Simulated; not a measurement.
A run of the program is set up as follows.

The input input.yaml:

```yaml
crystal:
  lattice:
    - [-2.025, 2.025, 3.965]
    - [2.025, -2.025, 3.965]
    - [2.025, 2.025, -3.965]
  atoms:
    - { symbol: Sn, position: [0.0, 0.0, 0.0] }
    - { symbol: F, position: [0.0, 0.5, 0.5] }
    - { symbol: F, position: [0.5, 0.0, 0.5] }
    - { symbol: F, position: [0.763, 0.763, 0.0] }
    - { symbol: F, position: [0.237, 0.237, 0.0] }
hamiltonian:
  xc: pbe
  pseudopotentials: { kind: paw }
  dispersion: d3bj
kpoints:
  mp_grid: { grid: [9, 9, 9] }
scf:
  occupations: { method: fermi_dirac, width: 0.05 }
output:
  forces: true
  stress: true
  eigenvalues: true
relax:
  f_tol: 0.01
  max_steps: 40
  cell: { stress_tol: 0.05 }
```

Potentials or basis: built-in PAW.

Command:

```sh
$ dft run input.yaml --threads 2 --pin off --max-ram 5632MiB --backend cpu --events-out ev --progress --plain --runs-dir out
```

Q: Predict the relaxed cell.

A: a = 5.016 Å, b = 5.016 Å, c = 5.016 Å, α = 131.27°, β = 131.27°, γ = 71.39°.

Q: Predict the space group after relaxing (to 0.05 Å).

A: I4/mmm (No. 139).

Forces in eV/Å, atoms in the order of the input:
```
Sn   0.000  0.000  0.000
F    0.000  0.000  0.000
F    0.000  0.000  0.000
F    0.000  0.000  0.004
F    0.000  0.000 -0.004
```

Caveat: odd divisions of the mesh miss points on the zone boundary, where band edges often lie, so the gap on the mesh can be too wide; the plane-wave basis is chosen anew once the cell has moved, so the energies of steps on either side of that aren't comparable; spin-orbit coupling is left out, which moves the levels of the heavy elements. Zero-point motion and thermal expansion aren't in these numbers.

Cost: the PBE+D3(BJ) cell relaxation behind this (5 atoms in its input) needed 36 s of wall time on 2 threads of Arm Neoverse V2, with a peak memory of 0.42 GiB. The host was shared, and the program was a development build.
